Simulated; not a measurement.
# CaPd: input, output and frames of a trajectory

The calculation used DFT PBE, scalar-relativistic, plane waves, PAW. Cutoff 420 eV, shifted (0.5, 0.5, 0.5 steps) 2×2×2 k-points, Fermi–Dirac smearing of 0.22 eV. The mesh is coarse. No spin polarisation.

16 atoms, starting at 1.10 times the perfect crystal's volume (space group Pm-3m, the cell as given, not relaxed at this level); Langevin thermostat and barostat at 2600 K (friction 0.005 fs⁻¹), target pressure 10 GPa; 23 steps of 6 fs. The run is short and not equilibrated. The steps keep the starting cell's plane waves. The time step is on the long side.

The run was cut off at its time limit.

It took 4.9 min on 4 threads of Arm Neoverse N1, with other jobs on the host, peak memory 1.3 GiB.

Command:
```bash
dft run input.yaml --threads 4 --pin off --max-ram 5120MiB --backend cpu --events-out ev --progress --plain --runs-dir out
```

Input:
```yaml
crystal:
  lattice:
    - [0.0, 0.0, -7.2376988241]
    - [0.0, -7.2376988241, 0.0]
    - [-7.2376988241, 0.0, 0.0]
  atoms:
    - { symbol: Ca, position: [0.5, 0.5, 0.5] }
    - { symbol: Ca, position: [0.0, 0.5, 0.5] }
    - { symbol: Ca, position: [0.5, 0.0, 0.5] }
    - { symbol: Ca, position: [0.0, 0.0, 0.5] }
    - { symbol: Ca, position: [0.5, 0.5, 0.0] }
    - { symbol: Ca, position: [0.0, 0.5, 0.0] }
    - { symbol: Ca, position: [0.5, 0.0, 0.0] }
    - { symbol: Ca, position: [0.0, 0.0, 0.0] }
    - { symbol: Pd, position: [0.25, 0.25, 0.25] }
    - { symbol: Pd, position: [0.75, 0.25, 0.25] }
    - { symbol: Pd, position: [0.25, 0.75, 0.25] }
    - { symbol: Pd, position: [0.75, 0.75, 0.25] }
    - { symbol: Pd, position: [0.25, 0.25, 0.75] }
    - { symbol: Pd, position: [0.75, 0.25, 0.75] }
    - { symbol: Pd, position: [0.25, 0.75, 0.75] }
    - { symbol: Pd, position: [0.75, 0.75, 0.75] }
basis:
  ecutwfc: 420
kpoints:
  mp_grid: { grid: [2, 2, 2], shift: [0.5, 0.5, 0.5] }
hamiltonian:
  xc: pbe
scf:
  occupations: { method: fermi_dirac, width: 0.2241 }
  lower_state_search: "off"
  convergence: { dr2_threshold: 1.0e-07 }
output:
  forces: true
  stress: true
md:
  timestep: 6.0
  n_steps: 23
  ensemble: npt_langevin
  temperature: 2600.0
  initial_velocities: maxwell_boltzmann
  seed: 46429
  friction: 0.005
  pressure: 10.0
```

Output (its end):
```
...
  k-point 3: bands = ["-72.9851", "-72.9684", "-72.9529", "-72.8649", "-72.7507", "-72.7173", "-72.6608", "-72.6483", "-38.8302", "-38.7831", "-38.7626", "-38.7237", "-38.7138", "-38.7073", "-38.6949", "-38.6822", "-38.6673", "-38.6460", "-38.6297", "-38.5857", "-38.5703", "-38.5168", "-38.4856", "-38.4735", "-38.4694", "-38.4643", "-38.4510", "-38.4349", "-38.4144", "-38.3800", "-38.3593", "-38.3522", "-29.9033", "-29.7568", "-29.6307", "-29.5361", "-29.2067", "-29.1949", "-28.9569", "-28.9444", "-11.0957", "-10.9266", "-10.9032", "-10.8670", "-10.8109", "-10.7900", "-10.6977", "-10.6652", "-10.6450", "-10.6361", "-10.5937", "-10.5761", "-10.3631", "-10.3349", "-10.3169", "-10.2794", "-10.2646", "-10.2099", "-10.1615", "-10.0759", "-10.0639", "-10.0355", "-10.0318", "-10.0088", "6.7565", "7.6183", "7.7422", "7.7975", "7.8378", "7.8845", "7.8935", "7.9356", "7.9608", "8.0201", "8.0504", "8.1134", "8.1546", "8.2271", "8.2644", "8.2865", "8.3245", "8.3597", "8.4298", "8.4590", "8.5170", "8.5442", "8.5816", "8.6654", "8.6703", "8.7470", "8.7661", "8.8212", "8.8632", "8.9318", "8.9419", "8.9938", "9.0443", "9.0998", "9.1432", "9.1630", "9.2181", "9.3004", "9.3447", "9.4097", "9.4265", "9.4877", "9.5436", "9.6312", "10.2115", "10.3346", "10.4931", "10.8437", "11.8531", "11.8930", "11.9887", "12.3604", "12.4269", "12.5772", "12.6542", "12.8372", "12.9336", "12.9962", "13.2251", "13.5738", "13.8767", "13.9520", "14.0559", "14.2453", "14.3098", "14.4840", "14.6161", "14.7222", "14.9166", "15.0174", "15.0552", "15.1966", "15.2861", "15.5142", "15.5769", "15.7113", "15.8102", "15.8565"]
End of that report.
Error: SIGTERM received: cancelled by the caller after 4 completed SCF iterations
```

Frames along the run (Å, eV/Å; dE is the potential energy from the first frame):

```xyz
16
Lattice="0.000 0.000 -7.238 0.000 -7.238 0.000 -7.238 0.000 0.000" Properties=species:S:1:pos:R:3:forces:R:3 pbc="T T T" time_fs=0.00 dE_eV=0.0000 T_K=2438
Ca   -3.619   -3.619   -3.619    0.000    0.000    0.000
Ca   -3.619   -3.619    0.000    0.000    0.000    0.000
Ca   -3.619    0.000   -3.619    0.000    0.000    0.000
Ca   -3.619    0.000    0.000    0.000    0.000    0.000
Ca    0.000   -3.619   -3.619    0.000    0.000    0.000
Ca    0.000   -3.619    0.000    0.000    0.000    0.000
Ca    0.000    0.000   -3.619    0.000    0.000    0.000
Ca    0.000    0.000    0.000    0.000    0.000    0.000
Pd   -1.809   -1.809   -1.809    0.000    0.000    0.000
Pd   -1.809   -1.809   -5.428    0.000    0.000    0.000
Pd   -1.809   -5.428   -1.809    0.000    0.000    0.000
Pd   -1.809   -5.428   -5.428    0.000    0.000    0.000
Pd   -5.428   -1.809   -1.809    0.000    0.000    0.000
Pd   -5.428   -1.809   -5.428    0.000    0.000    0.000
Pd   -5.428   -5.428   -1.809    0.000    0.000    0.000
Pd   -5.428   -5.428   -5.428    0.000    0.000    0.000
16
Lattice="0.000 0.000 -7.237 0.000 -7.237 0.000 -7.237 0.000 0.000" Properties=species:S:1:pos:R:3:forces:R:3 pbc="T T T" time_fs=12.00 dE_eV=0.3612 T_K=2383
Ca   -3.486   -3.540   -3.762   -0.140   -0.256   -0.166
Ca   -3.607   -3.612   -0.316    0.184   -0.060    0.978
Ca   -3.678    0.055   -3.633    0.213   -0.004   -0.025
Ca   -3.704    0.002   -0.001    0.321   -0.053    0.127
Ca    0.132   -3.585   -3.641   -0.341   -0.218   -0.043
Ca    0.110   -3.503   -0.055   -0.435   -0.513    0.287
Ca   -0.019    0.043   -3.432   -0.138   -0.046   -0.602
Ca   -0.010   -0.013    0.050   -0.197    0.240    0.280
Pd   -1.755   -1.829   -1.754   -0.051    0.138   -0.230
Pd   -1.768   -1.781   -5.371    0.042    0.066   -0.189
Pd   -1.825   -5.399   -1.812    0.091   -0.034   -0.033
Pd   -1.817   -5.432   -5.408    0.115    0.001   -0.110
Pd   -5.439   -1.850   -1.842    0.089    0.238   -0.088
Pd   -5.474   -1.867   -5.381    0.154    0.270   -0.097
Pd   -5.414   -5.446   -1.771   -0.051    0.055   -0.117
Pd   -5.496   -5.479   -5.469    0.143    0.176    0.026
16
Lattice="0.000 0.000 -7.235 0.000 -7.235 0.000 -7.235 0.000 0.000" Properties=species:S:1:pos:R:3:forces:R:3 pbc="T T T" time_fs=24.00 dE_eV=1.3102 T_K=2066
Ca   -3.349   -3.491   -3.917   -0.391   -0.348   -0.201
Ca   -3.615   -3.596   -0.625    0.497   -0.139    1.782
Ca   -3.711    0.116   -3.640    0.412   -0.090   -0.001
Ca   -3.773    0.000    0.023    0.559   -0.099    0.142
Ca    0.244   -3.566   -3.693   -0.653   -0.494    0.127
Ca    0.217   -3.420   -0.109   -0.861   -0.911    0.513
Ca    0.019    0.064   -3.271   -0.377   -0.068   -1.062
Ca   -0.040   -0.017    0.101   -0.320    0.361    0.434
Pd   -1.687   -1.839   -1.716   -0.064    0.255   -0.425
Pd   -1.717   -1.770   -5.320    0.204    0.285   -0.351
Pd   -1.824   -5.359   -1.835    0.204   -0.156   -0.085
Pd   -1.826   -5.434   -5.363    0.305   -0.123   -0.215
Pd   -5.425   -1.908   -1.874    0.101    0.676   -0.299
Pd   -5.514   -1.903   -5.341    0.342    0.598   -0.198
Pd   -5.381   -5.461   -1.728   -0.256    0.003   -0.225
Pd   -5.580   -5.522   -5.501    0.296    0.250    0.066
16
Lattice="0.000 0.000 -7.227 0.000 -7.227 0.000 -7.227 0.000 0.000" Properties=species:S:1:pos:R:3:forces:R:3 pbc="T T T" time_fs=36.00 dE_eV=2.6865 T_K=1962
Ca   -3.220   -3.444   -4.065   -0.734   -0.522   -0.173
Ca   -3.604   -3.556   -0.891    0.795   -0.343    2.302
Ca   -3.758    0.107   -3.631    0.703    0.011    0.032
Ca   -3.837    0.005    0.083    0.775   -0.127    0.045
Ca    0.320   -3.544   -3.737   -0.953   -0.798    0.354
Ca    0.339   -3.365   -0.169   -1.296   -1.280    0.809
Ca    0.088    0.106   -3.118   -0.781   -0.195   -1.512
Ca   -0.060   -0.017    0.125   -0.469    0.429    0.588
Pd   -1.624   -1.862   -1.659    0.025    0.446   -0.624
Pd   -1.663   -1.741   -5.278    0.435    0.576   -0.515
Pd   -1.815   -5.304   -1.872    0.302   -0.304   -0.130
Pd   -1.826   -5.452   -5.312    0.493   -0.330   -0.250
Pd   -5.406   -1.957   -1.908    0.056    1.233   -0.582
Pd   -5.554   -1.936   -5.320    0.565    0.974   -0.273
Pd   -5.342   -5.467   -1.708   -0.357   -0.025   -0.198
Pd   -5.672   -5.545   -5.505    0.442    0.255    0.127
16
Lattice="0.000 0.000 -7.216 0.000 -7.216 0.000 -7.216 0.000 0.000" Properties=species:S:1:pos:R:3:forces:R:3 pbc="T T T" time_fs=48.00 dE_eV=3.9219 T_K=1196
Ca   -3.121   -3.436   -4.205   -1.108   -0.463   -0.082
Ca   -3.584   -3.556   -1.070    0.905   -0.244    2.414
Ca   -3.783    0.121   -3.609    0.943   -0.059   -0.032
Ca   -3.874    0.012    0.109    0.844   -0.193    0.037
Ca    0.350   -3.528   -3.817   -1.141   -0.977    0.839
Ca    0.418   -3.340   -0.196   -1.538   -1.456    0.891
Ca    0.179    0.147   -2.990   -1.301   -0.424   -1.905
Ca   -0.091   -0.005    0.134   -0.522    0.371    0.632
Pd   -1.565   -1.889   -1.612    0.064    0.560   -0.732
Pd   -1.606   -1.698   -5.253    0.545    0.816   -0.566
Pd   -1.794   -5.251   -1.878    0.471   -0.489   -0.242
Pd   -1.794   -5.476   -5.260    0.630   -0.552   -0.289
Pd   -5.399   -2.004   -1.944    0.043    1.558   -0.768
Pd   -5.602   -1.936   -5.324    0.850    1.329   -0.300
Pd   -5.315   -5.469   -1.710   -0.334    0.112   -0.031
Pd   -5.782   -5.534   -5.497    0.650    0.109    0.135
16
Lattice="0.000 0.000 -7.205 0.000 -7.205 0.000 -7.205 0.000 0.000" Properties=species:S:1:pos:R:3:forces:R:3 pbc="T T T" time_fs=60.00 dE_eV=4.5453 T_K=1133
Ca   -3.058   -3.460   -4.326   -1.457   -0.148   -0.017
Ca   -3.508   -3.576   -1.180    0.334    0.114    2.263
Ca   -3.794    0.142   -3.584    1.055   -0.222   -0.051
Ca   -3.863    0.038    0.137    0.670   -0.309   -0.041
Ca    0.341   -3.536   -3.913   -1.048   -0.844    1.431
Ca    0.466   -3.368   -0.196   -1.543   -1.278    0.691
Ca    0.227    0.192   -2.956   -1.628   -0.798   -1.959
Ca   -0.163    0.000    0.161   -0.268    0.262    0.302
Pd   -1.520   -1.889   -1.573    0.124    0.604   -0.805
Pd   -1.549   -1.652   -5.241    0.407    0.824   -0.437
Pd   -1.763   -5.219   -1.863    0.738   -0.769   -0.392
Pd   -1.744   -5.492   -5.215    0.662   -0.751   -0.323
Pd   -5.402   -2.040   -1.969    0.077    1.502   -0.770
Pd   -5.653   -1.904   -5.345    1.066    1.525   -0.236
Pd   -5.322   -5.483   -1.707   -0.110    0.401    0.205
Pd   -5.882   -5.514   -5.513    0.920   -0.113    0.139
16
Lattice="0.000 0.000 -7.193 0.000 -7.193 0.000 -7.193 0.000 0.000" Properties=species:S:1:pos:R:3:forces:R:3 pbc="T T T" time_fs=72.00 dE_eV=4.5332 T_K=873
Ca   -3.027   -3.466   -4.455   -1.769    0.133    0.236
Ca   -3.437   -3.549   -1.184   -0.196    0.080    1.878
Ca   -3.793    0.155   -3.537    0.974   -0.296   -0.140
Ca   -3.824    0.045    0.130    0.415   -0.327    0.009
Ca    0.318   -3.560   -3.945   -0.779   -0.488    1.600
Ca    0.489   -3.400   -0.166   -1.368   -0.909    0.376
Ca    0.181    0.235   -2.990   -1.404   -1.111   -1.747
Ca   -0.232    0.016    0.179    0.097    0.232   -0.168
Pd   -1.476   -1.877   -1.522    0.149    0.595   -0.875
Pd   -1.501   -1.608   -5.254    0.217    0.686   -0.241
Pd   -1.719   -5.190   -1.856    0.731   -0.803   -0.421
Pd   -1.717   -5.502   -5.166    0.631   -0.913   -0.333
Pd   -5.389   -2.069   -2.014   -0.046    1.388   -0.651
Pd   -5.682   -1.840   -5.353    1.048    1.401   -0.046
Pd   -5.350   -5.503   -1.687    0.082    0.612    0.316
Pd   -5.957   -5.500   -5.542    1.219   -0.280    0.206
16
Lattice="0.000 0.000 -7.185 0.000 -7.185 0.000 -7.185 0.000 0.000" Properties=species:S:1:pos:R:3:forces:R:3 pbc="T T T" time_fs=78.00 dE_eV=4.3260 T_K=1072
Ca   -3.029   -3.460   -4.499   -1.846    0.155    0.386
Ca   -3.414   -3.526   -1.143   -0.313   -0.059    1.677
Ca   -3.789    0.143   -3.502    0.885   -0.258   -0.233
Ca   -3.821    0.034    0.113    0.327   -0.291    0.109
Ca    0.294   -3.580   -3.937   -0.589   -0.245    1.535
Ca    0.484   -3.419   -0.159   -1.266   -0.729    0.295
Ca    0.127    0.228   -3.029   -1.062   -1.096   -1.467
Ca   -0.272    0.009    0.204    0.320    0.336   -0.527
Pd   -1.459   -1.870   -1.507    0.120    0.559   -0.918
Pd   -1.482   -1.594   -5.271    0.061    0.504   -0.087
Pd   -1.700   -5.184   -1.849    0.618   -0.732   -0.399
Pd   -1.709   -5.511   -5.143    0.505   -0.877   -0.312
Pd   -5.378   -2.083   -2.036   -0.110    1.326   -0.594
Pd   -5.684   -1.804   -5.358    0.959    1.175    0.080
Pd   -5.356   -5.511   -1.671    0.013    0.577    0.220
Pd   -5.994   -5.491   -5.552    1.378   -0.343    0.236
16
Lattice="0.000 0.000 -7.171 0.000 -7.171 0.000 -7.171 0.000 0.000" Properties=species:S:1:pos:R:3:forces:R:3 pbc="T T T" time_fs=90.00 dE_eV=3.8339 T_K=1378
Ca   -3.073   -3.410   -4.549   -1.727   -0.113    0.626
Ca   -3.354   -3.473   -1.027   -0.622   -0.338    1.343
Ca   -3.784    0.107   -3.427    0.711   -0.104   -0.420
Ca   -3.805    0.000    0.094    0.171   -0.099    0.237
Ca    0.227   -3.593   -3.906   -0.189    0.033    1.273
Ca    0.451   -3.495   -0.170   -0.992   -0.183    0.231
Ca   -0.001    0.158   -3.158   -0.227   -0.746   -0.634
Ca   -0.317    0.017    0.221    0.614    0.406   -1.285
Pd   -1.437   -1.852   -1.498    0.112    0.510   -0.979
Pd   -1.443   -1.564   -5.305   -0.290    0.064    0.118
Pd   -1.667   -5.163   -1.826    0.463   -0.722   -0.460
Pd   -1.678   -5.552   -5.090   -0.063   -0.448   -0.239
Pd   -5.340   -2.103   -2.074   -0.214    1.104   -0.405
Pd   -5.668   -1.718   -5.383    0.728    0.606    0.229
Pd   -5.339   -5.497   -1.653   -0.224    0.333   -0.084
Pd   -6.064   -5.486   -5.574    1.749   -0.304    0.447
16
Lattice="0.000 0.000 -7.156 0.000 -7.156 0.000 -7.156 0.000 0.000" Properties=species:S:1:pos:R:3:forces:R:3 pbc="T T T" time_fs=102.00 dE_eV=3.6665 T_K=1239
Ca   -3.169   -3.353   -4.568   -1.372   -0.400    0.787
Ca   -3.318   -3.445   -0.924   -0.871   -0.485    1.057
Ca   -3.729    0.054   -3.383    0.245    0.112   -0.460
Ca   -3.756   -0.021    0.057   -0.028    0.105    0.320
Ca    0.157   -3.610   -3.864    0.097    0.208    1.000
Ca    0.392   -3.546   -0.185   -0.647    0.204    0.283
Ca   -0.162    0.047   -3.320    0.866   -0.413    0.510
Ca   -0.332    0.054    0.228    0.790    0.370   -2.059
Pd   -1.425   -1.836   -1.496    0.039    0.470   -0.955
Pd   -1.406   -1.534   -5.339   -0.751   -0.597    0.110
Pd   -1.659   -5.147   -1.818    0.389   -0.783   -0.554
Pd   -1.622   -5.597   -5.014   -0.913    0.234   -0.375
Pd   -5.305   -2.122   -2.114   -0.253    0.917   -0.253
Pd   -5.628   -1.621   -5.407    0.514    0.107    0.301
Pd   -5.337   -5.460   -1.652   -0.258    0.092   -0.315
Pd   -6.084   -5.484   -5.577    2.152   -0.141    0.603
16
Lattice="0.000 0.000 -7.141 0.000 -7.141 0.000 -7.141 0.000 0.000" Properties=species:S:1:pos:R:3:forces:R:3 pbc="T T T" time_fs=114.00 dE_eV=3.6863 T_K=1151
Ca   -3.276   -3.287   -4.586   -1.013   -0.690    0.914
Ca   -3.316   -3.453   -0.861   -0.898   -0.413    0.825
Ca   -3.619    0.003   -3.360   -0.317    0.271   -0.405
Ca   -3.711    0.003    0.016   -0.187    0.114    0.433
Ca    0.119   -3.629   -3.814    0.140    0.266    0.817
Ca    0.326   -3.576   -0.167   -0.410    0.548    0.228
Ca   -0.252   -0.081   -3.448    1.754   -0.105    1.471
Ca   -0.339    0.136    0.180    0.787    0.062   -2.154
Pd   -1.440   -1.811   -1.508   -0.051    0.342   -0.801
Pd   -1.397   -1.521   -5.370   -0.951   -0.953   -0.346
Pd   -1.670   -5.155   -1.824    0.372   -0.799   -0.637
Pd   -1.581   -5.625   -4.940   -1.451    0.829   -0.631
Pd   -5.282   -2.136   -2.145   -0.249    0.821   -0.129
Pd   -5.599   -1.530   -5.392    0.366   -0.135    0.177
Pd   -5.343   -5.418   -1.661   -0.194   -0.032   -0.447
Pd   -6.056   -5.472   -5.560    2.301   -0.126    0.686
16
Lattice="0.000 0.000 -7.125 0.000 -7.125 0.000 -7.125 0.000 0.000" Properties=species:S:1:pos:R:3:forces:R:3 pbc="T T T" time_fs=126.00 dE_eV=3.4663 T_K=1715
Ca   -3.436   -3.247   -4.627   -0.546   -0.833    1.198
Ca   -3.308   -3.484   -0.753   -0.921   -0.023    0.461
Ca   -3.508   -0.019   -3.329   -0.727    0.263   -0.446
Ca   -3.686    0.051   -0.033   -0.211   -0.042    0.648
Ca    0.090   -3.627   -3.746    0.028    0.124    0.507
Ca    0.251   -3.597   -0.121   -0.162    0.794    0.216
Ca   -0.254   -0.193   -3.516    1.999    0.255    1.709
Ca   -0.325    0.210    0.074    0.667   -0.199   -1.474
Pd   -1.439   -1.776   -1.530   -0.289    0.036   -0.603
Pd   -1.409   -1.546   -5.419   -0.963   -0.871   -0.678
Pd   -1.695   -5.137   -1.824    0.418   -0.843   -0.772
Pd   -1.574   -5.642   -4.865   -1.312    1.073   -0.916
Pd   -5.258   -2.131   -2.164   -0.159    0.682    0.074
Pd   -5.586   -1.437   -5.363    0.294   -0.265   -0.062
Pd   -5.350   -5.367   -1.653   -0.101   -0.047   -0.566
Pd   -5.979   -5.484   -5.527    1.984   -0.102    0.705
16
Lattice="0.000 0.000 -7.112 0.000 -7.112 0.000 -7.112 0.000 0.000" Properties=species:S:1:pos:R:3:forces:R:3 pbc="T T T" time_fs=138.00 dE_eV=3.1828 T_K=1699
Ca   -3.607   -3.222   -4.648   -0.006   -0.947    1.510
Ca   -3.274   -3.491   -0.611   -0.998    0.107    0.020
Ca   -3.426   -0.022   -3.371   -0.941    0.175   -0.353
Ca   -3.637    0.108   -0.096   -0.347   -0.202    0.784
Ca    0.081   -3.654   -3.639   -0.150    0.078    0.008
Ca    0.169   -3.612   -0.059    0.216    0.795    0.344
Ca   -0.178   -0.275   -3.526    1.516    0.497    1.287
Ca   -0.321    0.250   -0.075    0.939   -0.177   -0.328
Pd   -1.441   -1.755   -1.521   -0.468   -0.213   -0.632
Pd   -1.439   -1.577   -5.500   -0.779   -0.572   -0.463
Pd   -1.697   -5.118   -1.841    0.194   -0.727   -0.771
Pd   -1.572   -5.639   -4.808   -0.843    0.979   -1.144
Pd   -5.237   -2.144   -2.191    0.032    0.601    0.321
Pd   -5.551   -1.360   -5.327    0.147   -0.307   -0.432
Pd   -5.362   -5.311   -1.656    0.075    0.002   -0.586
Pd   -5.873   -5.514   -5.472    1.412   -0.089    0.436
```